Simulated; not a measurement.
SrMg2As2: an elastic constant from a strain scan

Theory: DFT PBE, scalar-relativistic, plane waves, PAW. Settings: plane waves to 420 eV, k-mesh 9×9×4 (Γ-centred), Gaussian smearing 0.05 eV. No spin polarisation. Energies are free energies at this smearing, counted from the undisturbed cell; pressure is positive in compression.

Reference structure (as given, not relaxed at this level; it stands at 0.8 GPa, and it needn't be the usual structure):

```xyz
5
Lattice="4.4166 0.0000 0.0000 -2.2083 3.8249 0.0000 0.0000 0.0000 7.4151" Properties=species:S:1:pos:R:3 pbc="T T T"
Sr    0.0000    0.0000    0.0000
Mg    2.2083    1.2750    2.7505
Mg    0.0000    2.5500    4.6646
As    0.0000    2.5500    1.9474
As    2.2083    1.2750    5.4677
```

The cell is strained by ε times the Voigt pattern (0, 1, 0, 0, 0, 0) (xx, yy, zz, yz, xz, xy; engineering shear) with fractional coordinates fixed. The cell holds 5 atoms in V0 = 125.27 Å³. The stress column is τ = (1/V0) dE/dε, got from the stress tensor σ (compression positive) at each point as −det(1 + εP) σ : P(1 + εP)⁻¹, with P the pattern as a tensor.

| ε | ΔE (meV/atom) | τ (GPa) |
| --- | --- | --- |
| -0.0400 | ? | ? |
| -0.0200 | 6.110 | -3.116 |
| 0.0000 | 0.000 | -0.843 |
| 0.0100 | -0.507 | 0.182 |
| 0.0300 | 3.021 | 2.031 |

Which combination of elastic constants does this scan measure, and how large is it?

For small ε, τ = τ0 + Kε with K = pᵀCp, which for this pattern is C22 in the Cartesian frame shown. The parabola through τ at ε = -0.0200, 0 and 0.0100 has slope K = 106 GPa at zero. The energies per cell, E = NΔE, of the same two points give K = 2[E(ε₊)/ε₊ − E(ε₋)/ε₋]/[(ε₊ − ε₋)V0] = 109 GPa, in agreement. These are clamped-ion values.

Predict the withheld row at ε = -0.0400 from the harmonic law, and compare.

ΔE = V0(τ0 ε + Kε²/2)/N = 18.561 meV/atom and τ = -5.09 GPa. The calculation gives 19.829 meV/atom and -5.72 GPa: the energy lies 7 % above the harmonic value, as bonds stiffen under compression.

Forces appear on the atoms along this scan, and letting them relax would lower the energy and soften the response.

Cost: 5 of the runs behind this (PBE single point; inputs of 5 atoms) took 11 to 24 s of wall time each (median 23 s), on one thread (processor not recorded). The program was a development build.
